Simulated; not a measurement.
Runs of the program on TiTe2. The structure is trigonal, space group P-3m1 (No. 164). The conventional cell has a = 3.777 Å, b = 3.777 Å, c = 6.498 Å, α = 90.00°, β = 90.00°, γ = 120.00°. Around Te (site symmetry 3m) lie 3 Ti at 2.77 Å. Ti (site symmetry -3m) has 6 Te at 2.77 Å as nearest neighbours.

| task | level | potentials or basis | U | cell | k mesh | cutoff (eV) | hubbard projectors | double counting | atoms under strain | gap on the mesh (eV) | pressure (GPa) | relaxed volume (Å³/atom) |
| --- | --- | --- | --- | --- | --- | --- | --- | --- | --- | --- | --- | --- |
| phonons | LDA | built-in PAW | - | as given | 7 × 7 × 4 | 420 | - | - | - | none | - | - |
| relaxation of cell and atoms | SVWN5 | built-in PAW | - | relaxed | 8 × 8 × 4 | 420 | - | - | - | - | 0.0 | 24.57 |
| relaxation of cell and atoms | PBEsol+U | built-in PAW | Ti d U = 7 eV | relaxed | 8 × 8 × 4 | 420 | ortho-atomic (the default) | fll (the default) | - | - | 0.0 | (a) |
| relaxation of cell and atoms | BLYP | built-in PAW | - | relaxed | 8 × 8 × 4 | 420 | - | - | - | none | 0.0 | 44.01 |
| elastic constants | r2SCAN | built-in PAW | - | as given | 7 × 7 × 4 | 500 | - | - | relaxed | none | 1.6 | - |

Alike in all rows: no spin polarisation; smearing fermi-dirac 0.05 eV.

Problem. Fill in the values left out.

Solution. (a) 30.23.

Caveats: the PAW data sets come from PBE, with cores solved anew for the run's functional, which leaves a small shift of forces and pressure; the plane-wave basis is chosen anew once the cell has moved, so the energies of steps on either side of that aren't comparable (some runs); this functional lacks dispersion, which binds the layers, so the pressure and a relaxed spacing across them are unreliable (some runs); the volume moved by +13 % from the deposited cell, more than functionals usually miss (some runs); the U is typed as a test and isn't derived for this compound (some runs); the volume moved by over 15 % (some runs); this functional lacks dispersion, which binds the layers, so the pressure and a relaxed spacing across them are unreliable, and here the layers came unbound (some runs).

A k mesh can miss the band edges, and the runs leave out spin-orbit coupling on Te.

A gap of «none» marks a metal or a gap under the smearing width.

Runs at the PBE level aren't shown here.

Wall time of the runs: SVWN5 cell relaxation (3 atoms), 11 s; PBEsol+U cell relaxation (3 atoms), 20 s; LDA phonon run, 33 s; BLYP cell relaxation (3 atoms), 74 s; r2SCAN elastic-constant run (3 atoms), 3.2 min. They ran on 2 threads of Arm Neoverse V1. Launch command: `dft run input.yaml --threads 2 --pin off --max-ram 5120MiB --backend cpu --events-out ev --progress --plain --runs-dir out`. Each time covers all that its run computed. The hosts were shared, so the times are rough. The program was a development build.
